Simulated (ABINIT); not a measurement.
# TePd in ABINIT: convergence with nband

Input of the first run (nband 25); the others differ in this setting and in those tied to it:

File run.abi:

```
# Pseudopotentials
pp_dirpath "./"
pseudos "Te.GGA_PBE-JTH.xml, Pd.GGA_PBE-JTH.xml"

# Structure
acell 3*1.0 Angstrom
rprim
     4.1521000000     0.0000000000     0.0000000000
    -2.0760500000     3.5958240791     0.0000000000
     0.0000000000     0.0000000000     5.6719000000
ntypat 2
znucl 52 46
natom 4
typat 1 1 2 2
xred
     0.6666666667     0.3333333333     0.7500000000
     0.3333333333     0.6666666667     0.2500000000
     0.0000000000     0.0000000000     0.5000000000
     0.0000000000     0.0000000000     0.0000000000

# Plane-wave basis
ecut 22.0
pawecutdg 44.0
pawxcdev 0

# k points
kptopt 1
ngkpt 7 7 5
nshiftk 1
shiftk 0.0 0.0 0.0

# Exchange and correlation
ixc 11

# Bands and occupations
nband 25
occopt 3
tsmear 0.1 eV

# SCF cycle
nstep 100
tolvrs 1.0e-9

# Output
iomode 3
prtwf 0
prtden 0
prteig 0
prtebands 0
enunit 1
```

Potentials or basis: JTH PAW PBE v2.0.

Launch:

```sh
$ abinit run.abi > log 2>&1
```

Hardware: 1 thread of Intel(R) Xeon(R) Processor @ 2.50GHz (Skylake/Cascade Lake), with other jobs on the host.

**Question.** The values tried are 25, 26, 27, 29, 33, 39, loosest first. From which on does the energy stay within 1 meV/atom of the tightest run that finished?

**Answer.** From 26 on.

| nband | energy less the tightest run, at zero smearing (meV/atom) | SCF cycles | CPU time (s) | peak memory (GiB) |
| --- | --- | --- | --- | --- |
| 25 | 3.77 | 82 | 970 | 0.2 |
| 26 | 0.00 | 33 | 450 | 0.2 |
| 27 | 0.00 | 25 | 370 | 0.2 |
| 29 | 0.00 | 23 | 380 | 0.2 |
| 33 | 0.00 | 21 | 400 | 0.21 |
| 39 | 0.00 | 19 | 430 | 0.21 |

The tightest run that finished is the yardstick and may itself not be fully converged.

Spin-orbit coupling is left out, which matters for the levels of Te.
